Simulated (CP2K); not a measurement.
Set up this calculation in CP2K 2026.2, as the native input.

```
Task                                   : band structure
Functional                             : PBE
Potentials or basis                    : POTENTIAL_UZH Cu GTH-PBE-q11, N GTH-PBE-q5; TZVP-MOLOPT-PBE-GTH basis
Density cutoff                         : 6123 eV
k mesh                                 : 7 × 7 × 7
Occupations                            : fermi-dirac, width 0.05 eV
Spin                                   : no spin polarisation
SCF solver                             : diagonalisation with k points
Quickstep method                       : GPW
EPS_DEFAULT                            : 1.0E-10
EPS_SCF                                : 1.0E-6
MAX_SCF                                : 100
SCF_GUESS                              : ATOMIC
k points reduced by the point group    : yes
Mesh centred on Gamma                  : yes
CHOLESKY                               : OFF
EPS_EIGVAL                             : 1.0E-7
MIXING METHOD                          : BROYDEN_MIXING
MIXING ALPHA                           : 0.4
NBUFFER                                : 8
NGRIDS                                 : 5
Basis sets                             : Cu TZVP-MOLOPT-PBE-GTH-q11, N TZVP-MOLOPT-PBE-GTH-q5
Potentials                             : Cu GTH-PBE-q11 of POTENTIAL_UZH, N GTH-PBE-q5 of POTENTIAL_UZH
ADDED_MOS                              : [23]
Points a segment of the path (NPOINTS) : 8
Bands added on the path                : 4
REL_CUTOFF (Ry)                        : 60 Ry
MIXING BETA (1/bohr)                   : 1.5 1/bohr
CUTOFF of the grids                    : 450 Ry
```

The system is Cu3N.

```xyz
4
Lattice="3.8070 0.0000 0.0000 0.0000 3.8070 0.0000 0.0000 0.0000 3.8831" Properties=species:S:1:pos:R:3 pbc="T T T"
Cu    0.0000    0.0000    1.9416
Cu    0.0000    1.9035    0.0000
Cu    1.9035    0.0000    0.0000
N     0.0000    0.0000    0.0000
```

The cell isn't the ideal one: strain_c = 0.02.

One way to write it, as run:

cu3n_bands.inp

```
&GLOBAL
  PROJECT cu3n_bands
  RUN_TYPE ENERGY_FORCE
  PRINT_LEVEL LOW
&END GLOBAL
&FORCE_EVAL
  METHOD QS
  STRESS_TENSOR ANALYTICAL
  &DFT
    BASIS_SET_FILE_NAME BASIS_MOLOPT_UZH
    POTENTIAL_FILE_NAME POTENTIAL_UZH
    &MGRID
      CUTOFF 450
      REL_CUTOFF 60
      NGRIDS 5
    &END MGRID
    &QS
      METHOD GPW
      EPS_DEFAULT 1.0E-10
    &END QS
    &KPOINTS
      SCHEME MONKHORST-PACK 7 7 7
      GAMMA_CENTERED T
      SYMMETRY T
      SYMMETRY_BACKEND SPGLIB
    &END KPOINTS
    &SCF
      SCF_GUESS ATOMIC
      EPS_SCF 1.0E-6
      MAX_SCF 100
      ADDED_MOS 23
      CHOLESKY OFF
      EPS_EIGVAL 1.0E-7
      &DIAGONALIZATION ON
        ALGORITHM STANDARD
      &END DIAGONALIZATION
      &MIXING ON
        METHOD BROYDEN_MIXING
        ALPHA 0.4
        BETA 1.5
        NBUFFER 8
      &END MIXING
      &SMEAR ON
        METHOD FERMI_DIRAC
        ELECTRONIC_TEMPERATURE [K] 580.226
      &END SMEAR
    &END SCF
    &XC
      &XC_FUNCTIONAL PBE
      &END XC_FUNCTIONAL
    &END XC
    &PRINT
      &KPOINTS ON
      &END KPOINTS
      &MULLIKEN ON
      &END MULLIKEN
      &MO ON
        ENERGIES T
        OCCUPATION_NUMBERS T
        &EACH
          QS_SCF 0
        &END EACH
        ADD_LAST NUMERIC
      &END MO
      &BAND_STRUCTURE
        FILE_NAME bands.bs
        ADDED_MOS 4
        &KPOINT_SET
          UNITS B_VECTOR
          NPOINTS 8
          SPECIAL_POINT GAMMA 0.00000000 0.00000000 0.00000000
          SPECIAL_POINT X 0.00000000 0.50000000 0.00000000
          SPECIAL_POINT M 0.50000000 0.50000000 0.00000000
          SPECIAL_POINT GAMMA 0.00000000 0.00000000 0.00000000
          SPECIAL_POINT Z 0.00000000 0.00000000 0.50000000
          SPECIAL_POINT R 0.00000000 0.50000000 0.50000000
          SPECIAL_POINT A 0.50000000 0.50000000 0.50000000
          SPECIAL_POINT Z 0.00000000 0.00000000 0.50000000
        &END KPOINT_SET
        &KPOINT_SET
          UNITS B_VECTOR
          NPOINTS 8
          SPECIAL_POINT X 0.00000000 0.50000000 0.00000000
          SPECIAL_POINT R 0.00000000 0.50000000 0.50000000
        &END KPOINT_SET
        &KPOINT_SET
          UNITS B_VECTOR
          NPOINTS 8
          SPECIAL_POINT M 0.50000000 0.50000000 0.00000000
          SPECIAL_POINT A 0.50000000 0.50000000 0.50000000
        &END KPOINT_SET
      &END BAND_STRUCTURE
    &END PRINT
  &END DFT
  &SUBSYS
    &CELL
      A 3.8070000000 0.0000000000 0.0000000000
      B 0.0000000000 3.8070000000 0.0000000000
      C 0.0000000000 0.0000000000 3.8831400000
      PERIODIC XYZ
    &END CELL
    &COORD
      SCALED
      Cu  0.0000000000 0.0000000000 0.5000000000
      Cu  0.0000000000 0.5000000000 0.0000000000
      Cu  0.5000000000 0.0000000000 0.0000000000
      N   0.0000000000 0.0000000000 0.0000000000
    &END COORD
    &KIND Cu
      BASIS_SET TZVP-MOLOPT-PBE-GTH-q11
      POTENTIAL GTH-PBE-q11
    &END KIND
    &KIND N
      BASIS_SET TZVP-MOLOPT-PBE-GTH-q5
      POTENTIAL GTH-PBE-q5
    &END KIND
    &PRINT
      &ATOMIC_COORDINATES ON
      &END ATOMIC_COORDINATES
      &CELL ON
      &END CELL
    &END PRINT
  &END SUBSYS
  &PRINT
    &FORCES ON
    &END FORCES
    &STRESS_TENSOR ON
    &END STRESS_TENSOR
  &END PRINT
&END FORCE_EVAL
```

Potentials or basis: POTENTIAL_UZH Cu GTH-PBE-q11, N GTH-PBE-q5; TZVP-MOLOPT-PBE-GTH basis.

Launch:

```bash
$ OMP_NUM_THREADS=1 cp2k.psmp -i cu3n_bands.inp -o cu3n_bands.out
```

Results of the run:

```
Pressure                : 1.2 GPa
Band gap along the path : 0.26 eV, indirect (least direct gap 0.74 eV)
Mulliken charges        : Cu +0.41; N -1.22 e
```

Caveat: Mulliken charges move with the basis; the basis of atomic orbitals isn't converged, which shifts pressures, moduli and gaps.

Wall time 2.5 min on 1 thread of Arm Neoverse V2 (shared host), peak memory 0.63 GiB.
